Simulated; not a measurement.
# YRh under changes of volume

One of the cells (19.774 Å³/atom); the others are scaled copies at fixed shape and fractional positions:

```
Rh Y
1.0
     3.40700    0.00000    0.00000
     0.00000    3.40700    0.00000
     0.00000    0.00000    3.40700
Rh Y
1 1
Cartesian
  0.0000 0.0000 0.0000
  1.7035 1.7035 1.7035
```

| Item | Value |
| --- | --- |
| Program | unnamed code |
| Functional | PBE |
| Potentials or basis | built-in PAW |
| Cutoff | 420 eV (not typed: the program's choice for these potentials) |
| k mesh | 8 × 8 × 8 |
| Occupations | fermi-dirac, width 0.05 eV |
| Spin | no spin polarisation |

```tsv
volume (Å³/atom)	energy over the lowest point (meV/atom)	pressure (GPa)
18.587	54.81	11.4
18.983	30.78	8.2
19.378	14.11	5.4
19.774	?	?
20.169	0.00	0.6
20.565	1.30	-1.5
20.960	7.43	-3.4
```

What does the run at 19.774 Å³/atom give?

Energy over the lowest point 4.07 meV/atom; pressure 2.8 GPa.

Worked out: A Birch-Murnaghan fit of order 3 (a polynomial in V^(-2/3)) to the other rows has its minimum at 20.27 Å³/atom with B0 = V·E''(V) = 109 GPa and B' = 4.3. It gives 4.07 meV/atom at 19.774 Å³/atom, against the run's 4.07, and -dE/dV = 2.8 GPa, against 2.8.

Energies are extrapolated to zero smearing.

Time and hardware: 7 timed runs behind this (PBE single point; inputs of 2 atoms) needed 1.2 to 1.6 s of wall time each (median 1.5 s), on 2 threads of Intel Xeon at 2.7 GHz. Launch command: `dft run input.yaml --threads 2 --pin off --max-ram 5120MiB --backend cpu --events-out ev --progress --plain --runs-dir out`. The hosts were shared, and the program was a development build.
